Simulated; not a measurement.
NaBi, space group P4/mmm, a test of the smearing width

With the program, Python API.

Notebook, run cell by cell (the value of a cell's last expression is shown):

In [1]:
```python
import dft as az
from tabulate import tabulate

nabi = (
    az.Lattice.of([3.4052, 0.0, 0.0], [0.0, 3.4052, 0.0], [0.0, 0.0, 4.86714])
    .atom('Na', [0.5, 0.5, 0.5])
    .atom('Bi', [0.0, 0.0, 0.0])
)
```

In [2]:
```python
calculation = (
    nabi.calculation()
    .functional('lda')
    .pseudopotentials('paw')
    .kpoints(density=4.1)
)
```

In [3]:
```python
rows = []
for value in [0.25, 0.15, 0.1, 0.05, 0.025]:
    rep = calculation.occupations('fermi_dirac', width=value).run(threads=1, pin='off').report
    rows.append((value, rep['free_energy_ev'] / len(rep['lattice']['sites']), rep['n_iterations'], rep['n_kpoints']))
```
```text
DeckWarning: basis.ecutwfc = 420 eV, auto-derived from the records' recommended cutoffs: set by Na (normal level)
```

In [4]:
```python
print(tabulate(rows, headers=['width (eV)', 'F/atom (eV)', 'iterations', 'k-points'], floatfmt='.4f', tablefmt='simple'))
```
```text
  width (eV)    F/atom (eV)    iterations    k-points
------------  -------------  ------------  ----------
      0.2500     -6776.6143             7          60
      0.1500     -6776.5889             8          60
      0.1000     -6776.5806             8          60
      0.0500     -6776.5754             8          60
      0.0250     -6776.5740             8          60
```

In [5]:
```python
# differences from the last row
for row in rows[:-1]:
    shift = 1000 * (row[1] - rows[-1][1])
    print(f'{row[0]}: {shift:+.2f} meV/atom' + ('  (within 1 meV)' if abs(shift) < 1 else ''))
```
```text
0.25: -40.23 meV/atom
0.15: -14.84 meV/atom
0.1: -6.59 meV/atom
0.05: -1.35 meV/atom
```

Going from 0.025 to 0.25 eV changes F by -40.2 meV an atom. With this scheme F falls roughly as the square of the width; the report's estimate for zero width (energy_sigma0_ev) moves by only -1.5 meV.

Reading the output:
- For a metal this k-point mesh is coarse: on a finer one energies can move by several to tens of meV an atom and pressures by half a GPa or more, differences at one mesh by less.
- The smearing is wide enough that free energy and stress hold a thermal part of the electrons.
- The narrowest width needs the finest mesh, so the last row is no converged reference.
- Spin-orbit coupling, which matters for elements this heavy, is left out.
- This cell is a computed structure, which may not be the phase found in nature.
- Warnings are shown shortened and without file and line.
- Run time: 11 s on 1 thread of Arm Neoverse V2, on a shared host, peak memory 0.39 GiB.
